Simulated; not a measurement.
# LaTaO4: the cost of one run

Program: an electronic-structure code. Level of theory: DFT PBE, scalar-relativistic, plane waves, PAW. These are calculated values, not measurements.

2 further runs of the same task are left out: 2 that didn't finish.

## 1. The starting structure

The structure is orthorhombic, space group Cmc2_1 (No. 36). The conventional cell has a = 3.959 Å, b = 14.690 Å, c = 5.683 Å, α = 90.00°, β = 90.00°, γ = 90.00°. Around La (site symmetry m) lie 9 O at 2.39 to 2.90 Å. Ta (site symmetry m) has 6 O at 1.89 to 2.10 Å as nearest neighbours. O (site symmetry m) is surrounded by 1 Ta at 2.02 Å and 3 La at 2.39 to 2.50 Å. Around O (site symmetry m) lie 1 Ta at 1.89 Å and 2 La at 2.51 Å. Around O (site symmetry m) lie 2 Ta at 1.99 Å and 1 La at 2.73 Å. O (site symmetry m) has 2 Ta at 1.94 to 2.10 Å as nearest neighbours.

As a file:

```cif
data_structure
_symmetry_space_group_name_H-M 'Cmc2_1'
_symmetry_Int_Tables_number 36
_cell_length_a 3.9588
_cell_length_b 14.6897
_cell_length_c 5.6831
_cell_angle_alpha 90.000
_cell_angle_beta 90.000
_cell_angle_gamma 90.000
_cell_volume 330.50
loop_
_atom_site_label
_atom_site_type_symbol
_atom_site_symmetry_multiplicity
_atom_site_Wyckoff_symbol
_atom_site_fract_x
_atom_site_fract_y
_atom_site_fract_z
_atom_site_occupancy
La1 La 4 a 0.50000 0.66760 0.82120 1
Ta1 Ta 4 a 0.50000 0.91410 0.78080 1
O1 O 4 a 0.50000 0.80080 0.57840 1
O2 O 4 a 0.50000 0.83800 0.04860 1
O3 O 4 a 0.00000 0.91530 0.75040 1
O4 O 4 a 0.50000 0.96890 0.43860 1
```

## 2. Relaxing cell and atoms

Contents of input.yaml:

```yaml
crystal:
  lattice:
    - [1.9794043671, -7.3448709428, 0.0]
    - [1.9794043671, 7.3448709428, 0.0]
    - [0.0, 0.0, 5.6831184107]
  atoms:
    - { symbol: La, position: [0.8324, 0.1676, 0.8212] }
    - { symbol: La, position: [0.1676, 0.8324, 0.3212] }
    - { symbol: Ta, position: [0.5859, 0.4141, 0.7808] }
    - { symbol: Ta, position: [0.4141, 0.5859, 0.2808] }
    - { symbol: O, position: [0.6992, 0.3008, 0.5784] }
    - { symbol: O, position: [0.3008, 0.6992, 0.0784] }
    - { symbol: O, position: [0.662, 0.338, 0.0486] }
    - { symbol: O, position: [0.338, 0.662, 0.5486] }
    - { symbol: O, position: [0.0847, 0.9153, 0.7504] }
    - { symbol: O, position: [0.9153, 0.0847, 0.2504] }
    - { symbol: O, position: [0.5311, 0.4689, 0.4386] }
    - { symbol: O, position: [0.4689, 0.5311, 0.9386] }
basis:
  ecutwfc: 420
  ecutrho_ratio: 4
kpoints:
  mp_grid: { grid: [6, 6, 4] }
hamiltonian:
  xc: pbe
scf:
  occupations: { method: gaussian, width: 0.05 }
output:
  forces: true
  stress: true
  eigenvalues: true
relax:
  f_tol: 0.01
  max_steps: 60
  cell: { stress_tol: 0.04 }
```

On the command line:

```
$ dft run input.yaml --threads 4 --pin off --max-ram 8192MiB --backend cpu --events-out ev --progress --plain --runs-dir out
```

Q: Estimate wall time and peak memory on 4 threads of Arm Neoverse V2, shared host.

About 2.6 min, with a peak of 0.78 GiB.
